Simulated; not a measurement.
Starting structure of a cell relaxation (symmetry kept):

```
CELL_PARAMETERS angstrom
4.19636 0.00000 0.00000
-2.09818 3.63415 0.00000
0.00000 0.00000 6.87025
ATOMIC_POSITIONS crystal
Hg 0.66667 0.33333 0.50012
Hg 0.33333 0.66667 0.00012
S 0.66667 0.33333 0.87488
S 0.33333 0.66667 0.37488
```

Theory: DFT PBE, scalar-relativistic, plane waves, PAW.

Settings: cutoff 420 eV, Γ-centred mesh 12×12×6 on the computed 4-atom cell, Gaussian smearing of 0.10 eV; no spin polarisation.

**Question.** What does it relax to?

**Answer.** The volume increases by 0.72 Å³/atom to 26.91 Å³/atom, and the energy falls by 3.2 meV/atom. Final structure:
```cif
data_structure
_symmetry_space_group_name_H-M 'P6_3mc'
_symmetry_Int_Tables_number 186
_cell_length_a 4.2386
_cell_length_b 4.2386
_cell_length_c 6.9182
_cell_angle_alpha 90.000
_cell_angle_beta 90.000
_cell_angle_gamma 120.000
_cell_volume 107.64
loop_
_atom_site_label
_atom_site_type_symbol
_atom_site_symmetry_multiplicity
_atom_site_Wyckoff_symbol
_atom_site_fract_x
_atom_site_fract_y
_atom_site_fract_z
_atom_site_occupancy
Hg1 Hg 2 b 0.66667 0.33333 0.49922 1
S1 S 2 b 0.66667 0.33333 0.87578 1
```

Spin–orbit coupling is left out, which can shift energies with elements as heavy as these.

This wurtzite form isn't the usual stable structure of the compound.

Run time: a run of the PBE cell relaxation behind this (4 atoms in its input) needed 1.9 min of wall time on one thread of Arm Neoverse V1. The command was `dft run input.yaml --threads 1 --pin off --max-ram 2560MiB --backend cpu --events-out ev --progress --plain --runs-dir out`. The host was shared, so the time is rough. The program was a development build.
